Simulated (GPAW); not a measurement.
# Mo (Im-3m) in GPAW: notebook, part 2 of 2

GPAW 26.7.0.

## (3) Relaxation of cell and atoms, PBE+D3M(BJ)+U, collinear spin, random start (cell strained at random at fixed volume)

Input file run.py:

```python
from ase.calculators.mixing import SumCalculator
from ase.filters import FrechetCellFilter
from ase.io import read, write
from ase.optimize import BFGS
from dftd3.ase import DFTD3
from gpaw import GPAW, PW, setup_paths

setup_paths.insert(0, '.')

atoms = read('Mo.cif')
atoms.set_initial_magnetic_moments([1.03])

calc = GPAW(mode=PW(600),
            xc='PBE',
            kpts={'size': (6, 6, 6), 'gamma': True},
            occupations={'name': 'fermi-dirac', 'width': 0.05},
            setups={'Mo': ':d,5.0'},
            nbands=16,
            convergence={'density': 1e-05, 'energy': 1e-05},
            maxiter=150,
            txt='gpaw.txt')
atoms.calc = SumCalculator([calc, DFTD3(method='pbe', damping='d3bjm')])
opt = BFGS(FrechetCellFilter(atoms), trajectory='relax.traj', logfile='-')
done = opt.run(fmax=0.01, steps=40)
calc.write('gs.gpw')
write('result.traj', atoms)
print('Converged:', done)
print('Cell:', atoms.cell.cellpar().round(4))
print('Volume:', round(atoms.get_volume(), 4))
print(atoms.get_scaled_positions().round(5))
```

Input file Mo.cif:

```cif
data_Mo
_cell_length_a 2.75460259
_cell_length_b 2.68063438
_cell_length_c 2.76540569
_cell_angle_alpha 107.36488896
_cell_angle_beta 110.66447444
_cell_angle_gamma 109.43008446
_space_group_name_H-M_alt 'P1'
_space_group_name_Hall 'P 1'
_space_group_IT_number 1
loop_
_space_group_symop_operation_xyz
'x,y,z'
loop_
_atom_site_label
_atom_site_type_symbol
_atom_site_symmetry_multiplicity
_atom_site_Wyckoff_symbol
_atom_site_fract_x
_atom_site_fract_y
_atom_site_fract_z
_atom_site_occupancy
Mo1 Mo 1 a 0.0006790000 0.0014610000 0.0009690000 1
```

Potentials or basis: PAW data sets generated in the run's folder for this functional, pw.

Run with:

```
$ gpaw-setup -f PBE Mo
$ OMP_NUM_THREADS=1 python run.py
```

gpaw.txt:

```text
__  _  _
 | _ |_)|_||  |
 |__||  | ||/\| - 26.7.0

Input parameters:
  mode=PW(ecut=600.0),
  convergence={'density': 1e-05, 'energy': 1e-05},
  kpts=MonkhorstPack(size=(6, 6, 6), gamma=True),
  maxiter=150,
  nbands=16,
  occupations=Occupations(name='fermi-dirac', width=0.05),
  setups={'Mo': ':d,5.0'},
  xc=XC(name='PBE')

Diagonalizing LCAO Hamiltonian
Converting LCAO to pw mode

       Mo

Atoms  # Å, Bohr magnetons
|   | symbol |         x |        y |        z |    initial magnetic moments |
|---|--------|-----------|----------|----------|-----------------------------|
| 0 |     Mo | -0.000378 | 0.002512 | 0.002211 | ( 0.0000,  0.0000,  1.0300) |

Unit cell  # Å
| periodic |         x |         y |        z |  lengths |     angles |
|----------|-----------|-----------|----------|----------|------------|
|      yes |  2.754603 |  0.000000 | 0.000000 | 2.754603 | 107.364889 |
|      yes | -0.891730 |  2.527967 | 0.000000 | 2.680634 | 110.664474 |
|      yes | -0.975897 | -1.219440 | 2.282118 | 2.765406 | 109.430084 |

Number of symmetries: 1
Symmetry operations  # r_c * U_cc + t_c -> r_c
|   | kind |            matrix            |
|---|------|------------------------------|
| 0 |  E   |  1, 0, 0,  0, 1, 0,  0, 0, 1 |

BZ-sampling:
  Number of BZ points: 216
  Number of IBZ points: 112
[... 102 lines left out ...]
SCF iterations
|iter     | |      energy | eigst |  dens |  magmom |
|---------|-|-------------|-------|-------|---------|
|iter:   1| |   -5.138851 | +0.16 |       |  +1.0188|
|iter:   2| |   -5.119543 | -2.32 | -0.92 |  +0.9783|
|iter:   3| |   -5.236432 | -1.69 | -0.95 |  +0.4417|
|iter:   4| |   -5.329480 | -3.42 | -1.45 |  +0.2732|
|iter:   5| |   -5.422580 | -3.19 | -1.65 |  +0.0176|
|iter:   6| |   -5.433521 | -4.03 | -2.28 |  +0.0188|
|iter:   7| |   -5.437487 | -4.26 | -2.60 |  +0.0010|
|iter:   8| |   -5.437605 | -5.80 | -3.04 |  +0.0019|
|iter:   9| |   -5.437740 | -5.76 | -3.29 |  -0.0000|
|iter:  10| |   -5.437854 | -5.79 | -3.49 |  -0.0019|
[... 102 further cycles ...]
|iter: 113| |   -5.437685c| -7.04 | -4.89 |  -0.0016|
|iter: 114| |   -5.437684c| -7.67c| -4.94 |  -0.0016|
|iter: 115| |   -5.437681c| -6.69 | -4.91 |  -0.0011|
|iter: 116| |   -5.437684c| -6.89 | -4.92 |  -0.0015|
|iter: 117| |   -5.437684c| -8.28c| -4.91 |  -0.0014|
|iter: 118| |   -5.437685c| -7.61c| -4.82 |  -0.0017|
|iter: 119| |   -5.437687c| -7.35 | -4.98 |  -0.0019|
|iter: 120| |   -5.437690c| -6.94 | -4.98 |  -0.0022|
|iter: 121| |   -5.437686c| -6.94 | -4.94 |  -0.0019|
|iter: 122| |   -5.437687c| -8.33c| -5.01c|  -0.0019|
[... 882 lines left out ...]
Stress tensor  # eV/Ang^3
|         x |         y |         z |
|-----------|-----------|-----------|
| -0.174821 |  0.000367 |  0.000276 |
|  0.000367 | -0.175170 |  0.000140 |
|  0.000276 |  0.000140 | -0.175618 |

Forces  # eV/Ang
|        x |        y |        z |
|----------|----------|----------|
| -0.00000 | -0.00000 | -0.00000 |  # Mo   0

# Writing to gs.gpw (mode='')
```

stdout:

```text
Step          Energy          fmax
BFGS:    0       -7.760977        2.309875
BFGS:    1       -7.838900        0.465535
BFGS:    2       -7.844070        0.281008
BFGS:    3       -7.845565        0.016634
BFGS:    4       -7.845574        0.008118
Converged: True
Cell: [  2.6776   2.6768   2.6776 109.361  109.3635 109.6676]
Volume: 14.7771
[[0.00068 0.00146 0.00097]]
```

Wall time 11 min (1 thread of Arm Neoverse V1, shared host); peak memory 0.28 GiB.

Results:

```yaml
Free_energy: -7.8471 eV
Relaxed_volume: 14.78 Å³/atom
Relaxed_cell: a = 2.678 Å, b = 2.677 Å, c = 2.678 Å, α = 109.36°, β = 109.36°, γ = 109.67°
Space_group_after_relaxing_to_0.05_Å: Im-3m (No. 229)
Energy_gained_by_relaxing: 84.6 meV/atom
Ionic_steps: 5
Pressure_after_relaxing: 0.0 GPa
Band_gap_on_the_k_mesh: none (metal or under the smearing width)
Net_moment: -0.04 μB per cell
Site_moments: Mo -0.04 μB
Dispersion_energy_per_atom: -2.509 eV
```

Stress tensor (GPa, compression positive):
```
-0.06 -0.05 -0.05
-0.05  0.01 -0.02
-0.05 -0.02  0.05
```

Step by step:
| step | energy change (eV) | largest force (eV/Å) | pressure (GPa) | volume (Å³) |
| --- | --- | --- | --- | --- |
| 1 | 0.0000 | 0.0000 | -17.25 | 15.89 |
| 2 | -0.0779 | 0.0000 | 0.22 | 14.77 |
| 3 | -0.0831 | 0.0000 | 0.86 | 14.73 |
| 4 | -0.0846 | 0.0000 | 0.06 | 14.77 |
| 5 | -0.0846 | 0.0000 | 0.00 | 14.78 |

Final structure:
```xyz
1
Lattice="2.6774 -0.0182 0.0268 -0.8834 2.5266 -0.0338 -0.9182 -1.2322 2.1927" Properties=species:S:1:pos:R:3 pbc="T T T"
Mo   -0.0004    0.0025    0.0021
```

Levels at points of the mesh, in eV from the Fermi level:
Spin up:
| k point | band 5 | band 6 | band 7 | band 8 | band 9 | band 10 |
| --- | --- | --- | --- | --- | --- | --- |
| (0.00, 0.00, 0.00) | -7.34 | -2.16 | -2.13 | -1.97 | 2.93 | 3.08 |
| (0.00, 0.00, 0.50) | -5.50 | -4.22 | 1.83 | 2.41 | 3.86 | 4.28 |
| (0.00, 0.50, 0.00) | -5.63 | -4.19 | 1.85 | 2.53 | 3.81 | 4.45 |
| (0.00, 0.50, 0.50) | -5.63 | -4.18 | 1.86 | 2.53 | 3.81 | 4.45 |
| (0.50, 0.00, 0.00) | -5.63 | -4.19 | 1.85 | 2.53 | 3.82 | 4.45 |
| (0.50, 0.00, 0.50) | -5.63 | -4.19 | 1.85 | 2.53 | 3.81 | 4.45 |
| (0.50, 0.50, 0.00) | -5.59 | -4.25 | 1.83 | 2.57 | 3.85 | 4.33 |
| (0.50, 0.50, 0.50) | -4.88 | -4.83 | 3.46 | 3.52 | 3.76 | 9.54 |
Spin down:
```
           k point  band 5  band 6  band 7  band 8  band 9  band 10
(0.00, 0.00, 0.00)   -7.35   -2.58   -2.06   -1.94    2.90     3.01
(0.00, 0.00, 0.50)   -5.92   -4.16    1.81    2.45    3.78     4.53
(0.00, 0.50, 0.00)   -5.59   -4.41    1.85    2.53    3.73     4.22
(0.00, 0.50, 0.50)   -5.59   -4.40    1.85    2.53    3.73     4.22
(0.50, 0.00, 0.00)   -5.59   -4.41    1.85    2.53    3.73     4.22
(0.50, 0.00, 0.50)   -5.59   -4.41    1.85    2.53    3.73     4.22
(0.50, 0.50, 0.00)   -5.72   -4.05    1.81    2.11    3.78     4.41
(0.50, 0.50, 0.50)   -4.91   -4.89    3.09    3.59    3.71     9.53
```

Caveat: the k mesh is coarse (spacing up to 0.47 Å⁻¹), so the values aren't converged; each step starts from the last one's moments, so a moment once lost doesn't come back; the real-space grid changes only in steps as the cell moves; pairwise dispersion overbinds metals, which lowers pressure and volume; the U is typed as a test and isn't derived for this compound. The state reached can hang on the start; a lower one may exist.

## (4) Band structure, PBE+D4, spin-orbit coupling, no magnetisation

Input file run.py:

```python
import numpy as np
from ase.calculators.mixing import SumCalculator
from ase.dft.bandgap import bandgap
from ase.io import read, write
from ase.units import GPa
from dftd4.ase import DFTD4
from gpaw import GPAW, PW
from gpaw.spinorbit import soc_eigenstates

atoms = read('Mo.xyz')

calc = GPAW(mode=PW(600),
            xc='PBE',
            kpts={'size': (12, 12, 12), 'gamma': True},
            occupations={'name': 'fermi-dirac', 'width': 0.15},
            setups={'Mo': '6'},
            nbands=-9,
            convergence={'density': 1e-05, 'energy': 1e-05},
            maxiter=100,
            txt='gpaw.txt')
atoms.calc = SumCalculator([calc, DFTD4(method='pbe')])
energy = atoms.get_potential_energy()
forces = atoms.get_forces()
stress = atoms.get_stress()
calc.write('gs.gpw')
write('result.traj', atoms)
print(f'Energy: {energy:.6f} eV')
print('Forces (eV/A):')
print(forces.round(4))
print('Stress (GPa):', (stress / GPa).round(3))
print('Fermi level:', round(calc.get_fermi_level(), 4), 'eV')
print(f'Gap: {bandgap(calc)[0]:.4f} eV, direct: {bandgap(calc, direct=True)[0]:.4f} eV')

path = atoms.cell.bandpath('GHNGPH,PN', npoints=60, eps=1e-4)
bs_calc = calc.fixed_density(kpts=path, symmetry='off', nbands=-16,
                             convergence={'bands': 'CBM+6.0', 'eigenstates': 1e-6}, txt='bands.txt')
bs = bs_calc.band_structure()
bs.write('bs.json')
print(f'Gap on the path: {bandgap(bs_calc)[0]:.4f} eV')

soc = soc_eigenstates(bs_calc, theta=54.7, phi=45)
np.savetxt('soc_bands.dat', soc.eigenvalues(), fmt='%.4f')
mesh = soc_eigenstates('gs.gpw', theta=54.7, phi=45)
np.savetxt('soc_mesh.dat', mesh.eigenvalues(), fmt='%.4f')
print('Fermi level with spin-orbit coupling:', round(mesh.fermi_level, 4), 'eV')
```

Input file Mo.xyz:

```xyz
1
Lattice="-1.5838089719 1.5838089719 1.5838089719 1.5838089719 -1.5838089719 1.5838089719 1.5838089719 1.5838089719 -1.5838089719" Properties=species:S:1:pos:R:3 pbc="T T T"
Mo     0.0000000000      0.0000000000      0.0000000000
```

Potentials or basis: GPAW PAW data sets (gpaw-data 1.2.1), other valence, pw.

Run with:

```
$ OMP_NUM_THREADS=1 python run.py
```

Run time: 17 s. Hardware: 1 thread of Arm Neoverse V1, shared host; peak memory 0.21 GiB.

The run converged. Its results:

```yaml
Free_energy: -11.4349 eV
Pressure: -5.7 GPa
Band_gap_along_the_path: none (metal or under the smearing width)
Dispersion_energy_per_atom: -0.600 eV
```

Levels at the corners of the path, in eV from the Fermi level:
```csv
point,band 3,band 4,band 5,band 6,band 7,band 8,band 9,band 10
Γ,-1.35,-1.35,-1.35,-1.35,-1.21,-1.21,1.62,1.62
H,-5.26,-5.26,3.83,3.83,3.83,3.83,4.04,4.04
N,-3.28,-3.28,1.62,1.62,1.64,1.64,2.25,2.25
Γ,-1.35,-1.35,-1.35,-1.35,-1.21,-1.21,1.62,1.62
P,-2.52,-2.52,-2.52,-2.52,2.36,2.36,2.36,2.36
H,-5.26,-5.26,3.83,3.83,3.83,3.83,4.04,4.04
P,-2.52,-2.52,-2.52,-2.52,2.36,2.36,2.36,2.36
N,-3.28,-3.28,1.62,1.62,1.64,1.64,2.25,2.25
```

Caveat: spin-orbit coupling was added after a scalar SCF, so levels and gaps hold it while energy, forces, pressure and moments don't; this program's spin-orbit splittings come out too wide for heavy elements; pairwise dispersion overbinds metals, which lowers pressure and volume.
